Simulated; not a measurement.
Write the native input for the program that does the following.

* Task: band structure
* Functional: PBE0
* Potentials or basis: built-in PAW
* Cutoff: 420 eV (not typed: the program's choice for these potentials)
* k mesh: 4 × 4 × 3
* Occupations: fermi-dirac, width 0.05 eV
* Spin: no spin polarisation
* Path: [["G", "X", "M", "G", "Z", "R", "A", "Z"], ["X", "R"], ["M", "A"]]
* Points for each segment of the path: 4

Crystal: PtS.

```xyz
4
Lattice="3.4945 0.0000 0.0000 0.0000 3.4945 0.0000 0.0000 0.0000 6.1163" Properties=species:S:1:pos:R:3 pbc="T T T"
Pt    0.0000    1.7472    0.0000
Pt    1.7472    0.0000    3.0581
S     0.0000    0.0000    1.5291
S     0.0000    0.0000    4.5872
```

The cell comes from a database or a generator and needn't be the stable form of this composition.

These files were run (other wordings do the same):

input

```
crystal:
  lattice:
    - [3.49446173, 0.0, 0.0]
    - [0.0, 3.49446173, 0.0]
    - [0.0, 0.0, 6.11629389]
  atoms:
    - { symbol: Pt, position: [0.0, 0.5, 0.0] }
    - { symbol: Pt, position: [0.5, 0.0, 0.5] }
    - { symbol: S, position: [0.0, 0.0, 0.25] }
    - { symbol: S, position: [0.0, 0.0, 0.75] }
hamiltonian:
  xc: pbe0
  pseudopotentials: { kind: paw }
kpoints:
  mp_grid: { grid: [4, 4, 3] }
  band_path:
    path:
      - [[0.0, 0.0, 0.0], [0.0, 0.5, 0.0], [0.5, 0.5, 0.0], [0.0, 0.0, 0.0], [0.0, 0.0, 0.5], [0.0, 0.5, 0.5], [0.5, 0.5, 0.5], [0.0, 0.0, 0.5]]
      - [[0.0, 0.5, 0.0], [0.0, 0.5, 0.5]]
      - [[0.5, 0.5, 0.0], [0.5, 0.5, 0.5]]
    npoints: 4
scf:
  occupations: { method: fermi_dirac, width: 0.05 }
  n_extra_bands: 10
output:
  forces: true
  stress: true
  eigenvalues: true
  fatbands: false
```

Results of the run:

```
Pressure                : -0.5 GPa
Band gap on the k mesh  : 2.51 eV, direct
Band gap along the path : 2.33 eV, indirect (least direct gap 2.51 eV)
```

Caveat: the k mesh is coarse (spacing up to 0.45 Å⁻¹), so the values aren't converged, least of all with exact exchange; the k mesh misses the band edges, so the gap on the mesh is wider than the one along the path; spin-orbit coupling is left out, which moves the levels of the heavy elements; the PAW data sets come from PBE, with cores solved anew for the run's functional, which leaves a small shift of forces and pressure; the thresholds are loose for stress.

Wall time 68 s on 1 × NVIDIA H100 80GB HBM3 with 2 threads of AMD EPYC 7R13 Processor (Zen 3), with other jobs on the host, peak memory 1.8 GiB.
